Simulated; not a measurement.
Run times of several calculations on BH₃O₃

Cell: 42 atoms, space group P3_2, a = 7.045 Å, b = 7.045 Å, c = 9.561 Å, α = 90.00°, β = 90.00°, γ = 120.00°.

All runs are DFT with the program on 1 thread of Arm Neoverse V1 (aarch64; 8 cores open to the job, memory cap 3.0 GiB, no GPU), a shared host.

Task: Rank the runs by wall time, shortest first.
A. relaxation of the ions, PBE, 420 eV, 3×3×2 k-points, smearing 0.02 eV
B. dielectric tensor by linear response, PBE, 420 eV, 3×3×2 k-points, fixed occupations
C. core holes on 6 sites, PBE, 420 eV, 3×3×2 k-points, fixed occupations

Result: A (3.5 min, 0.76 GiB), B (8.1 min, 1.8 GiB), C (21 min, 1.2 GiB).
